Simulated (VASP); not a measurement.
# GdSi2Pt2 (P4mm) in VASP: notebook, part 2 of 2

VASP 6.6.1. The steps go on from the part before.

### 3 Electric field gradients, PBEsol+U, collinear spin, ferromagnetic start

INCAR reads:

```
SYSTEM = GdSi2Pt2
PREC = Accurate ; ENCUT = 700
EDIFF = 1E-7 ; ISMEAR = -1
SIGMA = 0.05 ; LREAL = .False.
LASPH = .True. ; NELM = 120
ALGO = Normal ; ISIF = 2
LWAVE = .False. ; LCHARG = .False.
ISPIN = 2 ; MAGMOM = 7 7 0 0 0 0 0 0 0 0
LORBIT = 11 ; LMAXMIX = 6
LDAU = .True. ; LDAUTYPE = 2
LDAUL = 3 -1 -1 ; LDAUU = 6 0 0
LDAUJ = 0 0 0 ; LDAUPRINT = 1
GGA = PS ; LEFG = .True.
```

KPOINTS reads:

```
Automatic mesh
0
Gamma
  8 8 4
  0 0 0
```

POSCAR reads:

```
GdSi2Pt2
1.0
    4.1938796551      0.0000000000      0.0000000000
    0.0000000000      4.1938796551      0.0000000000
    0.0000000000      0.0000000000      9.8500848804
Gd Si Pt
2 4 4
Direct
    0.5000000000      0.5000000000      0.7454845700
    0.0000000000      0.0000000000      0.2545084500
    0.5000000000      0.5000000000      0.1332961700
    0.0000000000      0.5000000000      0.4999562900
    0.0000000000      0.0000000000      0.8667543900
    0.5000000000      0.0000000000      0.4999562900
    0.5000000000      0.5000000000      0.3764520200
    0.5000000000      0.0000000000      0.0000614800
    0.0000000000      0.0000000000      0.6234898500
    0.0000000000      0.5000000000      0.0000614800
```

Potentials or basis: VASP PAW PBE potentials, release 64 (Gd, Si, Pt).

Started as:

```console
cat potpaw_PBE.64/Gd/POTCAR potpaw_PBE.64/Si/POTCAR potpaw_PBE.64/Pt/POTCAR > POTCAR
mpirun -np 1 vasp_std > vasp.out
```

OUTCAR:

```text
SYSTEM = GdSi2Pt2
   PREC = Accurate
   ENCUT = 700
   EDIFF = 1E-7
   ISMEAR = -1
   LREAL = .False.
   LASPH = .True.
   NELM = 120
   ISIF = 2
   ISPIN = 2
   LORBIT = 11
   GGA = PS

 ion  position               nearest neighbor table
   1  0.500  0.500  0.745-   5 3.20   5 3.20   5 3.20   5 3.20   9 3.20   9 3.20   9 3.20   9 3.20
                             6 3.20   6 3.20   4 3.20   4 3.20   8 3.27  10 3.27  10 3.27   8 3.27
   2  0.000  0.000  0.255-   3 3.20   3 3.20   3 3.20   3 3.20   7 3.20   7 3.20   7 3.20   7 3.20
                             6 3.20   4 3.20   4 3.20   6 3.20  10 3.27   8 3.27  10 3.27   8 3.27
   3  0.500  0.500  0.133-   7 2.40   8 2.47  10 2.47   8 2.47  10 2.47   2 3.20   2 3.20   2 3.20
                             2 3.20
   4  0.000  0.500  0.500-   7 2.42   7 2.42   9 2.42   9 2.42   6 2.97   6 2.97   6 2.97   6 2.97
                             2 3.20   2 3.20   1 3.20   1 3.20
   5  0.000  0.000  0.867-   9 2.40   8 2.47  10 2.47  10 2.47   8 2.47   1 3.20   1 3.20   1 3.20
                             1 3.20
   6  0.500  0.000  0.500-   7 2.42   7 2.42   9 2.42   9 2.42   4 2.97   4 2.97   4 2.97   4 2.97
                             2 3.20   2 3.20   1 3.20   1 3.20
   7  0.500  0.500  0.376-   3 2.40   4 2.42   6 2.42   6 2.42   4 2.42   2 3.20   2 3.20   2 3.20
                             2 3.20
   8  0.500  0.000  0.000-   3 2.47   3 2.47   5 2.47   5 2.47  10 2.97  10 2.97  10 2.97  10 2.97
                             2 3.27   2 3.27   1 3.27   1 3.27
   9  0.000  0.000  0.623-   5 2.40   4 2.42   6 2.42   4 2.42   6 2.42   1 3.20   1 3.20   1 3.20
                             1 3.20
  10  0.000  0.500  0.000-   3 2.47   3 2.47   5 2.47   5 2.47   8 2.97   8 2.97   8 2.97   8 2.97
                             2 3.27   2 3.27   1 3.27   1 3.27

  LATTYP: Found a simple tetragonal cell.
 ALAT       =     4.1938796551
 C/A-ratio  =     2.3486808613

  Lattice vectors:

 A1 = (   4.1938796551,   0.0000000000,   0.0000000000)
[... 3282 lines left out ...]
   1     -24.075   -24.075    48.150    -0.000    -0.000    -0.000
   2     -24.020   -24.020    48.040    -0.000    -0.000     0.000
   3       3.934     3.934    -7.869     0.000     0.000     0.000
   4       9.968    10.003   -19.971    -0.000     0.000     0.000
   5       3.892     3.892    -7.785     0.000    -0.000     0.000
   6      10.003     9.968   -19.971    -0.000     0.000     0.000
   7       3.787     3.787    -7.573    -0.000    -0.000    -0.000
   8      20.806    20.594   -41.399     0.000    -0.000     0.000
   9       3.618     3.618    -7.237    -0.000    -0.000     0.000
  10      20.594    20.806   -41.399    -0.000    -0.000     0.000
---------------------------------------------------------------------

 Electric field gradients after diagonalization (V/A^2)
 (convention: |V_zz| > |V_xx| > |V_yy|)
----------------------------------------------------------------------
 ion       V_xx      V_yy      V_zz     asymmetry (V_yy - V_xx)/ V_zz
----------------------------------------------------------------------
   1     -24.075   -24.075    48.150       0.000
   2     -24.020   -24.020    48.040       0.000
   3       3.934     3.934    -7.869       0.000
   4      10.003     9.968   -19.971       0.002
   5       3.892     3.892    -7.785       0.000
   6      10.003     9.968   -19.971       0.002
   7       3.787     3.787    -7.573       0.000
   8      20.806    20.594   -41.399       0.005
   9       3.618     3.618    -7.237       0.000
  10      20.806    20.594   -41.399       0.005
----------------------------------------------------------------------

           NMR quadrupolar parameters

 Cq : quadrupolar parameter    Cq=e*Q*V_zz/h
 eta: asymmetry parameters     (V_yy - V_xx)/ V_zz
 Q  : nuclear electric quadrupole moment in mb (millibarn)
----------------------------------------------------------------------
 ion       Cq(MHz)       eta       Q (mb)
----------------------------------------------------------------------
   1       0.116       0.000       1.000
   2       0.116       0.000       1.000
   3      -0.019       0.000       1.000
   4      -0.048       0.002       1.000
   5      -0.019       0.000       1.000
   6      -0.048       0.002       1.000
   7      -0.018       0.000       1.000
   8      -0.100       0.005       1.000
   9      -0.017       0.000       1.000
  10      -0.100       0.005       1.000
----------------------------------------------------------------------

 total charge

# of ion       s       p       d       f       tot
--------------------------------------------------
    1        2.017   5.598   0.559   6.952  15.126
    2        2.017   5.598   0.559   6.952  15.126
    3        0.732   0.860   0.000   0.000   1.592
    4        0.725   0.868   0.000   0.000   1.594
    5        0.732   0.859   0.000   0.000   1.592
    6        0.725   0.868   0.000   0.000   1.594
    7        0.796   0.847   8.128   0.000   9.772
    8        0.696   0.667   8.135   0.000   9.498
    9        0.796   0.847   8.128   0.000   9.771
   10        0.696   0.667   8.135   0.000   9.498
--------------------------------------------------
tot          9.933  17.681  33.644  13.904  75.162

 magnetization (x)

# of ion       s       p       d       f       tot
--------------------------------------------------
    1       -0.006  -0.076   0.094   6.907   6.919
    2       -0.006  -0.076   0.094   6.907   6.919
    3       -0.005  -0.002   0.000   0.000  -0.007
    4       -0.004  -0.006   0.000   0.000  -0.010
    5       -0.005  -0.002   0.000   0.000  -0.007
    6       -0.004  -0.006   0.000   0.000  -0.010
    7       -0.005  -0.002  -0.008   0.000  -0.015
    8       -0.005   0.008   0.005   0.000   0.009
    9       -0.005  -0.002  -0.008   0.000  -0.015
   10       -0.005   0.008   0.005   0.000   0.009
--------------------------------------------------
tot         -0.051  -0.155   0.184  13.814  13.792
```

OSZICAR:

```text
N       E                     dE             d eps       ncg     rms          rms(c)
DAV:   1     0.857946053150E+03    0.85795E+03   -0.41213E+04 18650   0.839E+03
DAV:   2     0.119031945609E+03   -0.73891E+03   -0.67845E+03 20190   0.114E+03
DAV:   3    -0.566612517809E+02   -0.17569E+03   -0.15817E+03 18938   0.288E+02
DAV:   4    -0.752354737857E+02   -0.18574E+02   -0.18274E+02 20554   0.775E+01
[... 13 lines left out ...]
DAV:  18    -0.857432109242E+02    0.42807E-04   -0.81293E-05 19392   0.579E-02    0.551E-01
DAV:  19    -0.857431944061E+02    0.16518E-04   -0.43491E-05 18568   0.355E-02    0.272E-01
DAV:  20    -0.857431835686E+02    0.10838E-04   -0.46199E-05 18304   0.467E-02    0.458E-02
DAV:  21    -0.857431840043E+02   -0.43564E-06   -0.72318E-06 19824   0.171E-02    0.614E-02
DAV:  22    -0.857431840780E+02   -0.73696E-07   -0.85059E-07 15472   0.873E-03
   1 F= -.85743184E+02 E0= -.85725192E+02  d E =-.359850E-01  mag=    14.3898
```

Wall time 67 min (1 thread of Intel Xeon Platinum 8259CL at 2.50GHz (Skylake/Cascade Lake), shared host); peak memory 1.2 GiB.

What came out:

- Free energy: -85.7432 eV
- Pressure: -2.4 GPa
- Largest force: 0.065 eV/Å
- Band gap on the k mesh: none (metal or under the smearing width)
- Net moment: 14.39 μB per cell
- Site moments: Gd +6.92; Si -0.01; Pt -0.01, +0.01 μB
- Valence electrons inside the program's atomic spheres: Gd 15.13; Si 1.59; Pt 9.77, 9.50

Forces in eV/Å, atoms in the order of the input:
```
Gd   0.000  0.000  0.009
Gd   0.000  0.000 -0.009
Si   0.000  0.000 -0.014
Si   0.000  0.000  0.003
Si   0.000  0.000  0.010
Si   0.000  0.000  0.003
Pt   0.000  0.000  0.065
Pt   0.000  0.000 -0.004
Pt   0.000  0.000 -0.059
Pt   0.000  0.000 -0.004
```

Stress tensor (GPa, compression positive):
```
-2.27  0.00  0.00
 0.00 -2.27  0.00
 0.00  0.00 -2.55
```

Levels at points of the mesh, in eV from the Fermi level:
Spin up:
| k point | band 50 | band 51 | band 52 | band 53 | band 54 | band 55 | band 56 | band 57 |
| --- | --- | --- | --- | --- | --- | --- | --- | --- |
| (0.00, 0.00, 0.00) | -1.11 | -0.96 | 0.20 | 0.73 | 0.99 | 1.37 | 1.49 | 1.49 |
| (0.50, 0.00, 0.00) | -0.92 | -0.70 | -0.70 | -0.21 | -0.21 | 1.73 | 1.73 | 2.14 |
| (0.50, 0.50, 0.00) | -2.49 | -2.16 | -2.16 | -1.69 | -1.69 | -0.40 | -0.40 | 3.39 |
| (0.00, 0.00, 0.50) | -0.97 | -0.96 | 0.05 | 0.34 | 0.87 | 0.90 | 1.23 | 1.88 |
| (0.50, 0.00, 0.50) | -1.83 | -0.74 | -0.74 | 0.69 | 0.69 | 1.92 | 1.92 | 2.35 |
| (0.50, 0.50, 0.50) | -2.50 | -2.01 | -2.01 | -1.62 | -1.62 | -0.40 | -0.40 | 2.80 |
Spin down:
```tsv
k point	band 35	band 36	band 37	band 38	band 39	band 40	band 41	band 42
(0.00, 0.00, 0.00)	-0.96	-0.96	-0.95	0.64	0.76	1.28	1.77	1.91
(0.50, 0.00, 0.00)	-0.92	-0.92	-0.51	-0.51	-0.02	-0.01	1.94	1.94
(0.50, 0.50, 0.00)	-2.32	-2.32	-2.08	-2.08	-1.47	-1.47	-0.36	-0.36
(0.00, 0.00, 0.50)	-1.17	-0.95	-0.76	0.33	0.42	0.94	1.23	1.61
(0.50, 0.00, 0.50)	-1.73	-1.73	-0.55	-0.55	0.77	0.77	1.99	1.99
(0.50, 0.50, 0.50)	-2.33	-2.33	-1.94	-1.94	-1.39	-1.39	-0.37	-0.37
```

Electric field gradients, principal values (V/Å²):
| atom | Vxx | Vyy | Vzz |
| --- | --- | --- | --- |
| 1 Gd | -24.075 | -24.075 | 48.150 |
| 2 Gd | -24.020 | -24.020 | 48.040 |
| 3 Si | 3.934 | 3.934 | -7.869 |
| 4 Si | 9.968 | 10.003 | -19.971 |
| 5 Si | 3.892 | 3.892 | -7.785 |
| 6 Si | 9.968 | 10.003 | -19.971 |
| 7 Pt | 3.787 | 3.787 | -7.573 |
| 8 Pt | 20.594 | 20.806 | -41.399 |
| 9 Pt | 3.618 | 3.618 | -7.237 |
| 10 Pt | 20.594 | 20.806 | -41.399 |

Eigenvalues of the final occupation matrices:
```
    site  spin  trace                         eigenvalues
site 1 f     1   6.94  0.99 0.99 0.99 0.99 0.99 0.99 0.99
site 1 f     2   0.02  0.00 0.00 0.00 0.00 0.00 0.00 0.00
site 2 f     1   6.94  0.99 0.99 0.99 0.99 0.99 0.99 0.99
site 2 f     2   0.02  0.00 0.00 0.00 0.00 0.00 0.00 0.00
```

Caveat: the PAW data sets were made with another functional, which shifts forces and pressure a little. The run has no spin-orbit coupling, so splittings on Gd, Pt are missing.
